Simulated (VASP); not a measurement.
A run of VASP 6.6.1:

Contents of INCAR:

```
ALGO = Fast
EDIFF = 1E-6
ENCUT = 520
GGA = PE
ISIF = 2
ISMEAR = 0
LASPH = T
LCHARG = F
LREAL = F
LWAVE = F
NBANDS = 11
NELM = 100
PREC = Accurate
SIGMA = 0.05
```

Contents of KPOINTS:

```
k-points
0
Gamma
  10 10 10
```

Contents of POSCAR:

```
MgTe
1.0
    0.0483905942      3.0920044037      3.1128408941
    3.0781827659      0.0427430433      3.1184884451
    3.0892400761      3.1087092648      0.0316857330
Mg Te
1 1
Direct
   -0.0184665887      0.0063820584     -0.0514870967
    0.5184665887      0.4936179416      0.5514870967
```

Potentials or basis: VASP PAW PBE potentials, release 64 (Mg, Te).

Launch:

```sh
$ cat potpaw_PBE.64/Mg/POTCAR potpaw_PBE.64/Te/POTCAR > POTCAR
$ mpirun -np 1 vasp_std > vasp.out
```

Hardware: 1 thread of Intel(R) Xeon(R) Platinum 8488C (Sapphire Rapids) (shared host).

Task: How long does it take, and how much memory?

Result: Run time: 3.6 min on 1 thread of Intel(R) Xeon(R) Platinum 8488C (Sapphire Rapids) (shared host), peak memory 0.51 GiB. Counts: scf iterations 12, k points 504.
